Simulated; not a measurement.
Runs of the program on BiPd. It takes space group P6_3/mmc (No. 194, hexagonal). The conventional cell has a = 4.230 Å, b = 4.230 Å, c = 5.690 Å, α = 90.00°, β = 90.00°, γ = 120.00°. Around Bi (site symmetry -6m2) lie 6 Pd at 2.83 Å. Pd (site symmetry -3m) has 6 Bi at 2.83 Å and 2 Pd at 2.85 Å as nearest neighbours. Measurements of this composition are mostly on another form, of space group No. 4.

```csv
task,level,cutoff (eV),basis error allowed,pressure (GPa)
band structure,PBEsol,238,0.002 eV/atom,0.4
band structure,r2SCAN,238,0.002 eV/atom,3.0
single point,PBEsol,256,0.001 eV/atom,0.4
band structure,LDA,238,0.002 eV/atom,(a)
```

Alike in all rows: potentials or basis all-electron LAPW, scalar-relativistic; no spin polarisation; cell as given; k mesh 7 × 7 × 5; smearing fermi-dirac 0.05 eV.

Task: Fill in the values left out.

Result: (a) -2.5.

Not every run made on this cell is shown here.

Time and hardware: 4 timed runs behind this (inputs of 4 atoms) needed 26 to 72 s of wall time each, on 2 threads of Arm Neoverse V1 or Intel Xeon at 2.5 GHz (Skylake/Cascade Lake). The hosts were shared, so the times are rough. The program was a development build.
